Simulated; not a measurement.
The system is SbAs.

```
CELL_PARAMETERS angstrom
2.03271 1.17359 3.71659
-2.03271 1.17359 3.71659
0.00000 -2.34718 3.71659
ATOMIC_POSITIONS crystal
Sb 0.77090 0.77090 0.77090
As 0.22910 0.22910 0.22910
```

The cell is a database's computed one.

Below is the output of the program for this cell. Logs are shortened: lines on timing, memory, paths and dates and some standing lists are left out, and cuts for length are marked.

```text
Warning: RAYON_NUM_THREADS=2 ignored (pool sized by the plan → 2); use --threads N
Engine: dft, x86_64-unknown-linux-gnu
Pseudopotentials: kind: paw
Pseudopotential: Sb, paw, valence charge 15, recommended cutoff 420 eV (normal), Sb.paw
Pseudopotential: As, paw, valence charge 15, recommended cutoff 420 eV (normal), As.paw
Functional definition: PBEsol
  exchange = pbesol_x
  correlation = pbesol_c
Crystal: 2 atoms, lattice volume = 53.197 Å³
Basis set: ecut = 420 eV, 1027 PW (Γ), exchange–correlation on 60×60×60 points (8 copies of the dense FFT grid, shifted against one another)
Bands: 19, of which v1, the nominal top of the filled ones, is band 15 counted from 1 (14 counted from 0)
Symmetry: 6 space group operations
Space group: R3m (ITA 160), of the structure as read, at distance tolerance 3.8e-5 Å
k-points: 65 of 512 (time reversal used)
Non-local potential: Sb, projectors of the file, l = 0: 2, l = 1: 2, l = 2: 2, l = 3: 2
Non-local potential: As, projectors of the file, l = 0: 2, l = 1: 2, l = 2: 3, l = 3: 1
PAW form: soft (Blöchl's): semilocal exchange-correlation on the pseudo side does not see the compensation charge
PAW frozen core: Sb, regenerated for the run's functional, and the local potential with it (the file was generated under x = pbe(κ = 0.804, μ = 0.2195149727645171), c = pbe(β = 0.06672455060314922))
PAW frozen core: As, regenerated for the run's functional, and the local potential with it (the file was generated under x = pbe(κ = 0.804, μ = 0.2195149727645171), c = pbe(β = 0.06672455060314922))
PAW one-centre angular grid: Sb, 590 points (default); XC on 64 Gauss nodes
PAW one-centre angular grid: As, 590 points (default); XC on 64 Gauss nodes
Initial density: superposition of atomic densities (neutral atoms: chi_scale 0, normalization atom), corrected by the library's trained network
Initial wavefunctions: pseudopotential atomic-orbital guess
Functional: x = pbesol(κ = 0.804, μ = 0.12345679012345678), c = pbesol(β = 0.046)
SCF iter   1: F=—  HF=-11221.115121 eV  |F-HF|=—  |Δ(HF+E_count)|=         —  Δρ=3.12e-3  dr2=7.94e-3  ethr=1.77e-3  ⟨swp⟩=6.0  Hψ=6218  notcnv=0
preconditioner: auto → Kerker (q_TF=auto, 2.480 Å⁻¹)  [metal: Δε(μ)=0.109 eV  Ē_g=9.211 eV  σ=0.050 eV  W_gap=0.40  n_scr=14 (ndim 8)  ℏωp=16.1 eV  f_vac=0.006  D(μ)=0.21/eV (n_scr^D=0)]
SCF iter   2: F=—  HF=-11221.112152 eV  |F-HF|=—  |Δ(HF+E_count)|=   2.97e-3  Δρ=1.65e-3  dr2=1.86e-3  ethr=2.65e-5  ⟨swp⟩=1.8  Hψ=1921  notcnv=0
SCF iter   3: F=—  HF=-11221.111765 eV  |F-HF|=—  |Δ(HF+E_count)|=   3.87e-4  Δρ=4.41e-4  dr2=1.58e-4  ethr=6.22e-6  ⟨swp⟩=2.5  Hψ=1887  notcnv=0
SCF iter   4: F=—  HF=-11221.111750 eV  |F-HF|=—  |Δ(HF+E_count)|=   1.51e-5  Δρ=1.95e-4  dr2=2.74e-5  ethr=5.28e-7  ⟨swp⟩=2.8  Hψ=2168  notcnv=0
[... 146 lines left out ...]
  E_local      = -3079.367229  (includes V_loc(G=0)·N_el)
  E_nonlocal   = -304.116503
  E_hartree    = 1576.342730
  E_xc         = -217.621066
  E_vxc        = -177.714789  (∫ρ·V_xc dr)
  E_paw        = -6292.081663  (= ΣΔE_a)
  E_vpaw       = -261.961647  (= ΣTr[D̂ρ^β])
  E_aug_tail   = 0.000006  (compensation charges beyond the density's cutoff)
  E_ewald      = -3218.057647
  E_core_change = 1.298286  (= ΣΔE_core)
  E_smearing   = -0.003249  (= −TS)
  E_closure    = 0.000000  (closes the sum)
  Σ components = -11221.085123   (vs F -11221.085123, Δ=0.00e0)
--- Forces (eV/Å), atoms counted from 1 ---
  atom   1  Sb     0.00000000     0.00000000     0.00044211
  atom   2  As     0.00000000    -0.00000000    -0.00044212
  max |Σ_I F_I| component: 9.77e-9 eV/Å
--- Stress (GPa, compression-positive) ---
        4.992001      -0.000000      -0.000000
       -0.000000       4.992001      -0.000000
        0.000000      -0.000000       4.985441
  P = ⅓ Tr σ = 4.9898 GPa (49.898 kbar)
--- Band table (eV; the first three rows and the last of 65) ---
  k-point 0: bands = ["-24.0951", "-24.0951", "-24.0867", "-24.0867", "-24.0826", "-17.4869", "-17.4869", "-17.4672", "-17.4672", "-17.4606", "-2.5548", "7.2502", "9.7038", "9.8416", "9.8416", "14.8913", "15.4249", "15.4249", "17.3621"]
  k-point 1: bands = ["-24.0949", "-24.0948", "-24.0866", "-24.0866", "-24.0824", "-17.4875", "-17.4856", "-17.4679", "-17.4674", "-17.4594", "-2.3534", "6.2130", "9.7312", "9.8254", "10.3962", "14.5195", "14.7696", "14.8486", "16.9170"]
  k-point 2: bands = ["-24.0946", "-24.0942", "-24.0864", "-24.0864", "-24.0821", "-17.4891", "-17.4829", "-17.4690", "-17.4678", "-17.4564", "-1.7573", "4.3681", "9.8018", "9.8275", "10.9738", "13.4532", "13.5408", "13.7468", "17.4466"]
  k-point 64: bands = ["-24.0945", "-24.0945", "-24.0854", "-24.0854", "-24.0821", "-17.4919", "-17.4919", "-17.4606", "-17.4606", "-17.4582", "-0.4103", "1.6947", "10.4126", "10.4126", "11.4472", "11.8763", "11.8763", "13.1214", "20.2921"]
--- Relaxed structure (10 steps of the walk, 7 accepted, 1 SCFs on fresh bases) ---
  F+E_penalty+E_count = -11221.08512303 eV   max|allowed force component| = 4.421e-4 eV/Å   (the final SCF, on the basis selected at the relaxed cell)
  cell:  # Å, volume = 46.2024 Å³
    - [1.9924871451365842, 1.1503629896165415, 3.3595629336658486]
    - [-1.9924871451365842, 1.1503629896165415, 3.3595629336658486]
    - [2.1904556450959212e-33, -2.3007259791878862, 3.3595629336813246]
  atoms:
    - { symbol: Sb, position: [0.7624712681018317, 0.7624712681018317, 0.7624712681018317] }
    - { symbol: As, position: [0.2375307318981684, 0.2375307318981684, 0.23753073189816842] }
```

Task: What input gives this log?

Result: Relaxation of cell and atoms with PBEsol, no spin polarisation. The files as run (others can give the same):

input.yaml
```yaml
crystal:
  lattice:
    - [2.0327141219, 1.1735880455, 3.7165943]
    - [-2.0327141219, 1.1735880455, 3.7165943]
    - [0.0, -2.3471760909, 3.7165943]
  atoms:
    - { symbol: Sb, position: [0.77090159, 0.77090159, 0.77090159] }
    - { symbol: As, position: [0.22910041, 0.22910041, 0.22910041] }
hamiltonian:
  xc: pbesol
  pseudopotentials: { kind: paw }
kpoints:
  mp_grid: { grid: [8, 8, 8] }
scf:
  occupations: { method: fermi_dirac, width: 0.05 }
output:
  forces: true
  stress: true
  eigenvalues: true
  write_density: true
  write_potential: true
  elf: true
  volumetric_format: npy
relax:
  f_tol: 0.01
  max_steps: 40
  cell: { stress_tol: 0.05, p_target: 5.0 }
```

Potentials or basis: built-in PAW.
Command:
```sh
$ dft run input.yaml --threads 2 --pin off --max-ram 5632MiB --backend cpu --events-out ev --progress --plain --runs-dir out
```

Caveat: the plane-wave basis is chosen anew once the cell has moved, so the energies of steps on either side of that aren't comparable; the PAW data sets come from PBE, with cores solved anew for the run's functional, which leaves a small shift of forces and pressure.

The PBEsol cell relaxation behind this (2 atoms in its input) took 22 s of wall time on 2 threads of Intel Xeon 6975P-C (Granite Rapids), with a peak memory of 0.43 GiB. The host was shared, and the program was a development build.
